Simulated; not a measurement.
## CsBr with potassium replacing Cs — gradients around a point defect

Defect: potassium replacing Cs, neutral cell, 32 atoms; a supercell of CsBr (CsCl type, Pm-3m) built from a Materials Project structure (computed, not necessarily an observed phase), with all atoms left at the host's positions.

Space group Fm-3m (No. 225); a = 17.3025 Å.

| site | Wyckoff | site symmetry | x | y | z |
| --- | --- | --- | --- | --- | --- |
| K | 4a | m-3m | 0.0000 | 0.0000 | 0.0000 |
| Cs2 | 24d | m.mm | 0.0000 | 0.2500 | 0.2500 |
| Cs5 | 8c | -43m | 0.2500 | 0.2500 | 0.2500 |
| Cs8 | 24e | 4m.m | 0.2500 | 0.5000 | 0.5000 |
| Cs12 | 4b | m-3m | 0.5000 | 0.5000 | 0.5000 |
| Br17 | 32f | .3m | 0.1250 | 0.1250 | 0.1250 |
| Br21 | 32f | .3m | 0.3750 | 0.3750 | 0.3750 |

One atom of each set is listed; the run and its k-mesh use a cell of 32 atoms with edges of 12.23, 12.23, 12.23 Å.

Level of theory: DFT, PBE, plane waves and PAW, scalar-relativistic, 420 eV cutoff, Γ-centred 2×2×2 k-points, Fermi–Dirac smearing 0.01 eV.

V_zz is the principal component of the electric field gradient with the largest magnitude, η = (V_xx − V_yy)/V_zz and C_Q = eQV_zz/h.

Moments used: Q(39K) = 60.30 mb; Q(79Br) = 308.7 mb; Q(133Cs) = -3.430 mb.

Question: What gradients do the nuclei at and around the defect feel?

Answer: The run is not spin-polarised.

```csv
site,atoms alike,distance (Å),V_zz (10²¹ V/m²),η,C_Q (MHz)
K,1,0.00,0.00,–,0
Br17,8,3.75,1.35,0.00,10.1
Cs8,6,4.33,-0.18,0.00,0.015
Cs2,6,6.12,0.058,0.52,-0.005
Br21,8,7.17,0.027,0.00,0.200
Cs5,2,7.49,0.00,–,0
Cs12,1,8.65,0.00,–,0
```

In the pure host every site is cubic and has no gradient, so all of these come from the defect and its images; values under about 0.05 can also be numerical noise.

The impurity has 8 Br at 3.75 Å.

The defect repeats with the cell of 32 atoms, so it feels its images. Cs2, Br21, Cs5 and Cs12 lie about as near to a second image as to the first, so V_zz and η there (zeros too) aren't those beside a lone defect. Without spin–orbit coupling (the program notes it for Cs) the gradients can shift by some per cent, and by up to a factor of two, as the program warns. The neighbours have not yet relaxed around the defect (largest force 0.12 eV/Å), so a real crystal will differ.

The run took 39 s of wall time (39 s of CPU time) and 1.9 GiB at its peak, on 1 thread of Intel Xeon 6975P-C (Granite Rapids) (x86_64; 16 cores open to the job, memory cap 3.0 GiB, no GPU), a shared host with a load of 0.7 a core.
